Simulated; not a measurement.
# Si: from supercell energies to defect levels (Se on the Si site)

All numbers below come from an electronic-structure code, DFT PBE, scalar-relativistic, plane waves, PAW. (420 eV cutoff, 3×3×3 k-mesh, Gaussian smearing of 0.01 eV, collinear spin in charge +1 alone)

Host crystal, relaxed:

```xyz
2
Lattice="0.0000 2.7350 2.7350 2.7350 0.0000 2.7350 2.7350 2.7350 0.0000" Properties=species:S:1:pos:R:3 pbc="T T T"
Si    4.1026    4.1026    4.1026
Si    2.7350    2.7350    2.7350
```

The Se on the Si site was set at (0.750, 0.750, 0.750) of the host cell, in a supercell of 32 sites (655 Å³), relaxed at fixed cell in each charge q, from a start with the atoms near it displaced at random. The host's Kohn–Sham gap is 0.61 eV and its static dielectric constant 13.0 (mean). For each charge: the supercell's free energy over the neutral one with q electrons exchanged at the valence band top, F(q) − F(0) + qE_v; the image-charge term; and the term that aligns the potential far from the defect with the host's.

| q | F(q) − F(0) + qE_v (eV) | image charge (eV) | alignment (eV) |
| --- | --- | --- | --- |
| +2 | -1.458 | 0.738 | 0.263 |
| +1 | -0.775 | 0.184 | 0.196 |
| 0 | 0.000 | 0.000 | 0.000 |

Question: Add the terms and find the levels between neighbouring charges, ε(q/q′) = [A(q′) − A(q)]/(q − q′), with and without the two corrections.

Answer: A(q): -0.457 eV for +2, -0.395 eV for +1, 0.000 eV for 0.
| level | corrected (eV over E_v) | uncorrected (eV) |
| --- | --- | --- |
| (+2/+1) | 0.06 | 0.68 |
| (+1/0) | 0.39 | 0.78 |

As a check, a point charge in a simple cubic cell of this volume has q²αe²/(2εL) = 0.181 q² eV (e² = 14.40 eV Å, α = 2.837, L = 8.68 Å); the shape of the real cell can change it somewhat. The term grows as q², so it pushes donor levels down and acceptor levels up. The program doubts the alignment for q = +2, +1, so levels beside it are uncertain by about that term.

Question: Which of these charges is lowest with the Fermi level at the valence band top, at mid-gap and at the conduction band bottom?

Answer: The line A(q) + qE_F that lies lowest gives the charge: +2 at E_F = 0.00 eV, +1 at E_F = 0.30 eV, 0 at E_F = 0.61 eV. In charge +1 the cell has partly filled levels, from a carrier spread over the host's bands, a defect level that the small cell broadens into a band, or a degenerate defect level, so the levels beside it are doubtful. Charges beyond those computed could lie lower near the band edges.

Question: The neutral defect forms at 1.27 eV with atoms taken from and returned to the elements. What are the formation energies at those three Fermi levels, and what share of sites would hold the defect at 1200 K with E_F at mid-gap, if the host still stood at that temperature?

Answer: E_f = E_f(0) + A(q) + qE_F = 0.82, 1.18, 1.27 eV. In the dilute limit the share is exp(−E_f/k_BT) = exp(−1.183/0.1034) = 1.1×10⁻⁵, leaving out degeneracy and vibrational entropy. Both elements stand at their elemental potentials, a limit that the host or competing compounds often put out of reach. The small cell and the narrow Kohn–Sham gap leave errors of tenths of an eV or more, which change the share by orders of magnitude.

Cost: 4 runs of about 53 core-minutes in all, on Intel Xeon Processor @ 2.10GHz (Emerald Rapids) (shared hosts).